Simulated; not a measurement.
# LaAl: Yb on an Al site

Level of theory: PBEsol, collinear spin, scalar-relativistic; plane waves to 420 eV (PAW set soft_2), k-mesh 3×3×3.

The relaxed host crystal (no gap at this level of theory):

```xyz
8
Lattice="4.6913 -3.8404 0.0000 4.6913 3.8404 0.0000 0.0000 0.0000 5.6494" Properties=species:S:1:pos:R:3 pbc="T T T"
Al    4.6913    1.4862    4.2371
Al    4.6913   -1.4862    1.4124
Al    0.0000    0.0000    2.8247
Al    0.0000    0.0000    0.0000
La    3.0141   -1.2765    4.2371
La    6.3686    1.2765    1.4124
La    6.3686   -1.2765    4.2371
La    3.0141    1.2765    1.4124
```

Supercell of 32 atoms, rows of the matrix [[-1,1,-1],[1,-1,-1],[-1,-1,1]] times the cell vectors; Yb on an Al site at (0.307, 0.693, 0.750) in fractions of the cell above. Atoms are relaxed at the host's cell, from a start shaken by 0.03 Å near the defect.

Distances from the Yb atom (Å), by shell of the perfect crystal:

```
shell      perfect crystal    relaxed, charge 0
 2 Al                 2.75                 2.99
 4 La  3.22 (3.20 to 3.23)  3.23 (3.20 to 3.27)
 4 La                 3.29                 3.39
```

| charge | moment of the cell (μB) | moment on Yb (μB) | 4f electrons on Yb | gap of the cell on the mesh (eV) |
| --- | --- | --- | --- | --- |
| 0 | 0.00 | 0.00 | 13.7 | 0.00 |

The moment on Yb matches Yb2+ (4f14) at charge 0.

Formation energy of the neutral defect: 1.74 eV, taking atoms from and to the elements' standard states (no corrections for gases), so it belongs to those chemical potentials alone.

Caveats: 4f shell without a U, which puts 4f levels too near the Fermi level; a moment set at the start was lost; open f or d shells may hold a state above the lowest; small supercell, so energies and levels can be off by tenths of an eV; one random start near the defect, so other minima are possible.

Wall times, where recorded: PBEsol single point (32 atoms), 5.7 s; PBEsol cell relaxation (8 atoms), 17 s; PBEsol relaxation (32 atoms), 3.3 min. They ran on 8 threads of Intel Xeon 6975P-C (Granite Rapids). Launch command: `dft run input.yaml --threads 8 --pin off --max-ram 14336MiB --backend cpu --events-out ev --progress --plain --runs-dir out`. The times give a sense of scale, and aren't a controlled comparison. The machines were shared, so the times are rough. The program was a development build.
